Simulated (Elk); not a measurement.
**Cu: equation of state with PBEsol**

The system is Cu.

```
Cu
1.0
    -1.44279    1.44279    1.37608
     1.44279   -1.44279    1.37608
     1.44279    1.44279   -1.37608
Cu
1
Direct
  0.00000 0.00000 0.00000
```

This isn't the form of Cu at room conditions, which is fcc.

```
Program             : Elk 11.2.3 (patched build)
Task                : equation of state
Functional          : PBEsol
Potentials or basis : APW+lo converged
rgkmax              : 10
k mesh              : 13 × 13 × 13
Occupations         : fermi-dirac, width 0.05 eV
Spin                : no spin polarisation
```

```yaml
Equilibrium_volume: 11.36 Å³/atom
Bulk_modulus_at_fixed_shape_and_positions: 165 GPa
Pressure_derivative_of_the_bulk_modulus: 5.1
```

Energy against volume, from the lowest point:
```csv
volume (Å³/atom),energy (meV/atom)
10.771,16.98
11.000,5.76
11.229,0.32
11.458,0.00
11.687,4.19
11.916,12.42
12.146,24.16
```

All runs of the series together: 6.3 min on 2 threads of AMD EPYC 7R13 Processor (Zen 3) (shared host).

Caveat: the cell was scaled at fixed shape and fractional positions, which overstates the stiffness of a crystal with free parameters, most of all of layers and chains.
